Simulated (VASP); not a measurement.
The system is In2Au.

```
Au In
1.0
     0.00000    3.25100    3.25100
     3.25100    0.00000    3.25100
     3.25100    3.25100    0.00000
Au In
1 2
Direct
  0.00000 0.00000 0.00000
  0.75000 0.75000 0.75000
  0.25000 0.25000 0.25000
```

Program: VASP 6.6.1. Alike in all runs: potentials or basis VASP PAW PBE potentials, release 64 (Au, In_d); no spin polarisation; cell as given; k mesh 7 × 7 × 7; cutoff (eV) 520.

Question: Order these runs on this cell by their pressure, lowest first.
A. level PBE; smearing gaussian 0.019 eV
B. level TPSS; smearing fermi-dirac 0.05 eV
C. level MS2; smearing fermi-dirac 0.05 eV

Answer: C (0.3 GPa), B (3.5 GPa), A (5.6 GPa).

Caveats: the PAW data sets were made with another functional, which shifts forces and pressure a little (some runs).

Timing: 3 timed runs behind this (inputs of 3 atoms) needed 39 s to 7.8 min of wall time each, on one MPI rank of AMD EPYC 9R45 (Zen 5) or Intel Xeon Platinum 8259CL (Skylake/Cascade Lake). The hosts were shared with other jobs.
